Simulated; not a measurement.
Input and command of a plane-wave DFT calculation:

```yaml
crystal:
  lattice:
    - [3.864, 0.0, 0.0]
    - [0.0, 3.864, 0.0]
    - [0.0, 0.0, 3.864]
  atoms:
    - { symbol: Fe, position: [0.0, 0.0, 0.0], spin: 3.6 }
    - { symbol: Pt, position: [0.0, 0.5, 0.5], spin: 0.42 }
    - { symbol: Pt, position: [0.5, 0.0, 0.5], spin: 0.42 }
    - { symbol: Pt, position: [0.5, 0.5, 0.0], spin: 0.42 }
basis:
  ecutwfc: 420
kpoints:
  mp_grid: { grid: [10, 10, 10], shift: [0.5, 0.5, 0.5] }
hamiltonian:
  xc: pbe
scf:
  occupations: { method: gaussian, width: 0.1 }
output:
  forces: true
  stress: true
  eigenvalues: true
  populations: true
magnetization:
  spin_polarized: true
```

```bash
dft run input.yaml --threads 1 --pin off --max-ram 2560MiB --backend cpu --events-out ev --progress --plain --runs-dir out
```

Processor: AMD EPYC 9R45 96-Core Processor (Zen 5), 1 thread, on a host shared with other jobs.

Estimate time, memory and problem size.

About 5.7 s on 1 thread of AMD EPYC 9R45 96-Core Processor (Zen 5) (shared host), peak memory 0.49 GiB. It solves 45 bands at 35 k points (the mesh reduced by the symmetry that the task leaves, which can be less than the crystal's) with about 1141 plane waves, in 12 SCF iterations.
